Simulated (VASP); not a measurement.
# SiC (Moissanite 3C) in VASP: convergence with ENAUG

SiC (Moissanite 3C):

```
Si C
1.0
     0.00000    2.17900    2.17900
     2.17900    0.00000    2.17900
     2.17900    2.17900    0.00000
Si C
1 1
Direct
  0.00672 0.99479 0.99871
  0.75442 0.74824 0.74569
```

The cell isn't the ideal one: atoms moved at random, drawn with an rms of 0.02 Å.

```yaml
Program: VASP 6.6.1
Task: single point
Functional: LDA
Potentials_or_basis: VASP PAW LDA potentials, release 64 (Si_GW, C_GW)
Cutoff: 600 eV
k_mesh: 7 × 7 × 7
Occupations: gaussian, width 0.02 eV
Spin: no spin polarisation
```

These are the settings of the first run; the series varies ENAUG, with any setting tied to it.

Hardware: 1 thread of Intel(R) Xeon(R) 6975P-C (Granite Rapids), with other jobs on the host.

```csv
ENAUG,"energy less the tightest run, at zero smearing (meV/atom)",SCF cycles,CPU time (s),peak memory (GiB)
300,-0.12,19,11,0.14
400,-0.06,19,11,0.14
500,-0.01,19,11,0.14
700,0.00,19,11,0.14
900,0.00,19,11,0.15
1200,0.00,19,11,0.15
1600,0.00,19,11,0.15
```

Against the tightest run, the energy stays within 1 meV/atom from 300 on. The tightest run that finished is the yardstick and may itself not be fully converged.
